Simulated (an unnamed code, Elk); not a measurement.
Field gradients at the nuclei of InAgO$_{2}$

```
In Ag O
1.0
     1.64437    0.94938    6.31863
    -1.64437    0.94938    6.31863
     0.00000   -1.89875    6.31863
In Ag O
1 1 2
Direct
  0.50000 0.50000 0.50000
  0.00000 0.00000 0.00000
  0.89018 0.89018 0.89018
  0.10982 0.10982 0.10982
```

Atom numbers follow the list: In1, Ag2, O3, O4.

Conventional cell: a = 3.289 Å, b = 3.289 Å, c = 18.956 Å, α = 90.00°, β = 90.00°, γ = 120.00°. In (atom 1) is surrounded by 6 O at 2.18 Å. Ag (atom 2) has 2 O at 2.08 Å as nearest neighbours. O (atom 3) is surrounded by 1 Ag at 2.08 Å and 3 In at 2.18 Å.

The cell is the one relaxed in the Materials Project (mp-22660), not relaxed further here; entries there can be hypothetical.

Methods: DFT, r2SCAN, all-electron PAW with datasets made for the crystal, scalar-relativistic (unnamed code); DFT, PBE, all-electron APW+lo, Dirac cores, scalar-relativistic bands (Elk 11.2.3 with local patches); DFT, r2SCAN, PAW with the unnamed code's default frozen-core files, scalar-relativistic (unnamed code).

For the crystal-made all-electron datasets (AE datasets): a Γ-centred 12×12×12 k mesh, Fermi–Dirac smearing of 0.08 eV, cutoff 400 eV (chosen by the program for this cell), no spin polarisation. Elk uses a Γ-centred 12×12×12 k mesh, Fermi–Dirac smearing of 0.0816 eV, R·Kmax = 8 on the mean sphere radius, lmax = 10; no run of a second program bears this one out, and levels, gaps and moments can depend on Elk's basis and start. PAW takes a cutoff of 500 eV at this cell (files made with PBE, cores remade for this functional). The unnamed-code runs share mesh, smearing and spin set-up.

No spin–orbit coupling: at heavy atoms the gradients can be off by tens of per cent for that reason.

Vzz is the principal value of largest size of the traceless field-gradient tensor, in 10²¹ V/m², and η = (Vxx − Vyy)/Vzz with |Vzz| ≥ |Vyy| ≥ |Vxx|.

```
site  site symmetry  Vzz (η), AE datasets r²SCAN   Vzz (η), Elk PBE  Vzz (η), PAW r²SCAN
 In1            -3m              7.70 (η = 0.00)    7.30 (η = 0.00)      7.19 (η = 0.00)
 Ag2            -3m            -20.15 (η = 0.00)  -17.25 (η = 0.00)    -19.60 (η = 0.00)
  O3             3m              2.63 (η = 0.00)    2.94 (η = 0.00)      2.65 (η = 0.00)
```

The Cartesian tensor at Ag2 from AE datasets r²SCAN, in 10²¹ V/m²:

```
 10.07   0.00   0.00
  0.00  10.07   0.00
  0.00   0.00 -20.15
```

Taking Q(In-113) = 0.76 b, what quadrupole coupling constant follows at In1 from AE datasets r²SCAN?

Cq = eQVzz/h = 24.180 MHz × 0.76 × (7.70) = 142 MHz.

Wall times with 4 atoms in the input: unnamed code (2 runs), 85 s to 3.8 min each on one thread of Arm Neoverse V1. Some hosts were shared with other jobs. The unnamed code was a development build.
